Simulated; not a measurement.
# AlGaN$_{2}$: ideal shear of a crystal plane

Computed with an electronic-structure code, DFT r2SCAN, scalar-relativistic, plane waves, PAW. The runs took a 500 eV cutoff, a Γ-centred 7×7×2 mesh and Gaussian smearing (0.05 eV). No spin polarisation. Energies are free energies at this smearing, counted from the undisturbed cell; pressure is positive in compression.

The undisturbed cell (relaxed at this level; it needn't be the usual structure):

```yaml
crystal:
  lattice:
    - [-3.13853, 0.00000, 0.00000]
    - [0.00000, -3.13853, 0.00000]
    - [0.00000, 0.00000, 13.26707]
  atoms:
    - { symbol: Al, position: [0.50000, 0.50000, 0.12317] }
    - { symbol: Al, position: [0.50000, 0.50000, 0.45650] }
    - { symbol: Al, position: [0.50000, 0.50000, 0.78983] }
    - { symbol: Ga, position: [0.00000, 0.00000, 0.28983] }
    - { symbol: Ga, position: [0.00000, 0.00000, 0.62317] }
    - { symbol: Ga, position: [0.00000, 0.00000, 0.95650] }
    - { symbol: N, position: [0.50000, 0.00000, 0.20286] }
    - { symbol: N, position: [0.50000, 0.00000, 0.53619] }
    - { symbol: N, position: [0.50000, 0.00000, 0.86953] }
    - { symbol: N, position: [0.00000, 0.50000, 0.04347] }
    - { symbol: N, position: [0.00000, 0.50000, 0.37681] }
    - { symbol: N, position: [0.00000, 0.50000, 0.71014] }
```

The cut lies on the cell's a–b face, a (0 0 1) plane (indices in the standard cell, whose axes needn't be the Cartesian ones shown) of area 9.85 Å², between layers 1.15 Å apart. Vector c is tilted by f times 0·a + 1·b (length 3.139 Å) with the atoms' Cartesian places fixed: one unrelaxed fault a cell. The traction is dγ/du, the slope of γ against the slip u in Å. Some rows repeat others by symmetry and weren't run.

| f | γ (mJ/m²) | traction (GPa) |
| --- | --- | --- |
| 0.0000 | 0 | 0.0 |
| 0.1000 | 1056 | 71.9 |
| 0.2000 | 5028 | 191.3 |
| 0.3000 | 13421 | 337.1 |
| 0.4000 | 24373 | 311.5 |
| 0.5000 | 29800 | 0.0 |
| 0.6000 | 24373 | -311.5 |
| 0.7000 | 13421 | -337.1 |
| 0.8000 | 5028 | -191.3 |
| 0.9000 | 1056 | -71.9 |

Task: Read off the first barrier and the stress needed to climb it, and compare with Frenkel's sinusoid.

Result: The first sampled maximum lies at f = 0.500, a slip of 1.57 Å, with γ ≈ 29800 mJ/m², which stands in for the unstable fault energy γ_us, and the steepest sampled slope before it is 337.1 GPa. A sinusoid γ = γ_us sin²(πu/λ) with its maximum there has λ = 3.14 Å and a largest slope πγ_us/λ = 298.3 GPa (1 mJ/m² per Å = 0.01 GPa).

Task: Is there a metastable fault on this line?

Result: Apart from points where γ returns to about zero, no local minimum shows among the samples, so at this sampling the line offers no fault for a dislocation to split on; a fault can still lie off the line.

The cut is rigid; relaxing the faces lowers these energies and usually the stresses.

Cost: 6 runs of about 4.1 core-minutes in all, on AMD EPYC 7R32 (Zen 2) (shared hosts).